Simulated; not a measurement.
C2H4 on a (100) slab of TaN (Fm-3m (No. 225)), 3 planes, outer planes TaN (top) and TaN (bottom), 1 a cell of 38.5 Å², relaxed and still whole (its atoms last):

```xyz
30
Lattice="6.2015 0.0000 0.0000 0.0000 6.2015 0.0000 0.0000 0.0000 22.3851" Properties=species:S:1:pos:R:3 pbc="T T T"
Ta    3.1007    3.1007    8.0000
Ta    3.1007    0.0000    8.0000
Ta    0.0000    3.1007    8.0000
Ta    0.0000    0.0000    8.0000
N     1.5504    1.5504    8.0000
N     1.5504    4.6511    8.0000
N     4.6511    1.5504    8.0000
N     4.6511    4.6511    8.0000
Ta    4.6055    4.7623   10.2253
Ta    4.6000    1.3899   10.1243
Ta    1.5264    4.4911   10.1686
Ta    1.5545    1.7499   10.1590
N     3.2478    3.1088   10.2006
N     2.8733   -0.0210   10.0986
N    -0.2166    3.0594   10.1102
N     0.1506    0.0363   10.1349
Ta   -0.0663   -0.0782   12.2119
Ta    0.0350    3.1583   12.2000
Ta    3.1768   -0.0379   12.2032
Ta    3.0941    3.1310   12.6674
N     4.6631    4.6343   12.7053
N     4.6987    1.5236   12.3762
N     1.5373    4.7373   12.4403
N     1.5629    1.5520   12.3969
C     2.4354    3.4678   14.7836
C     3.4826    2.4769   14.7657
H     1.4102    3.1529   15.0078
H     2.6454    4.4780   15.1450
H     4.4844    2.7449   15.1138
H     3.2323    1.4319   14.9773
```

The calculation used DFT PBE+D3(BJ), scalar-relativistic, plane waves, PAW. Plane waves to 420 eV, a k mesh through Γ of 3×3×1 on the computed 30-atom cell and Gaussian smearing (0.10 eV); no spin polarisation. A dipole correction removes the field between periodic images along c.

It binds with 1.58 eV a molecule against the clean slab and the free molecule (no zero-point or thermal terms); its shortest contact is C–Ta 2.23 Å. Take first-order desorption with no barrier to adsorption, no reaction on the face and an assumed prefactor of 10^13 s⁻¹.

(1) How long does a molecule stay at 400 K?

(2) Where does its peak lie in a desorption experiment heated at 1 K/s?

(3) Is this physisorption or chemisorption?

The molecule may also break up before it leaves, which wasn't tried.

Answers

(1) τ = ν⁻¹·exp(E/k_BT) with k_BT = 0.0345 eV: E/k_BT = 45.8, so τ ≈ 8×10^6 s. It outlasts a purge of seconds.

(2) The peak obeys E/(k_B·T_p²) = (ν/β)·exp(−E/k_BT_p). Solving gives T_p ≈ 559 K (E/k_BT_p = 32.8). An error of 0.1 eV in E moves it by about 35 K, and larger molecules have larger prefactors, which lowers it.

(3) The tightest contact, C–Ta 2.23 Å, is 0.91 times the sum of covalent radii, and deformation and lateral interaction add up to +1.19 eV. This is chemisorption.

The reference crystal is the rock-salt form of TaN, which isn't its usual structure.

Wall time of the runs, where recorded: PBE+D3(BJ) cell relaxation (2 atoms), 6.8 s; PBE+D3(BJ) single point (3 runs, 6 to 30 atoms), 9.2 to 55 s each; PBE+D3(BJ) relaxation (4 runs, 6 to 30 atoms), 10 s to 39 min each. They ran on 4 threads of various Arm Neoverse and Intel Xeon processors. Launch command of the longest: `dft run input.yaml --threads 4 --pin off --max-ram 10240MiB --backend cpu --events-out ev --progress --plain --runs-dir out`. The times give a sense of scale, and aren't a controlled comparison. The hosts were shared, so the times are rough. The program was a development build.
